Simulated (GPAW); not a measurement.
BiO, 2 atoms in the cell. It takes space group R3m (No. 160, trigonal). The conventional cell has a = 4.000 Å, b = 4.000 Å, c = 9.367 Å, α = 90.00°, β = 90.00°, γ = 120.00°. Bi (site symmetry 3m) is surrounded by 4 O at 2.41 to 2.44 Å. O (site symmetry 3m) is surrounded by 4 Bi at 2.41 to 2.44 Å. The cell comes from a database or a generator and needn't be the stable form of this composition.

- Program: GPAW 26.7.0
- Task: single point
- Functional: PBE
- Potentials or basis: GPAW PAW data sets (gpaw-data 1.2.1)
- Cutoff: 650 eV
- Basis: pw
- k mesh: 7 × 7 × 7
- Occupations: fermi-dirac, width 0.05 eV
- Spin: no spin polarisation
- Maxiter: 120
- Convergence: default

Potentials or basis: GPAW PAW data sets (gpaw-data 1.2.1), pw.

Command:

```console
$ OMP_NUM_THREADS=1 python run.py
```

Hardware: 1 thread of Arm Neoverse V2, with other jobs on the host.

**Question.** How long does it take, and how much memory?

**Answer.** It took 23 s on 1 thread of Arm Neoverse V2, with other jobs on the host, peak memory 0.17 GiB. Counts: scf iterations 9, plane waves 1644, bands 20, k points 44.
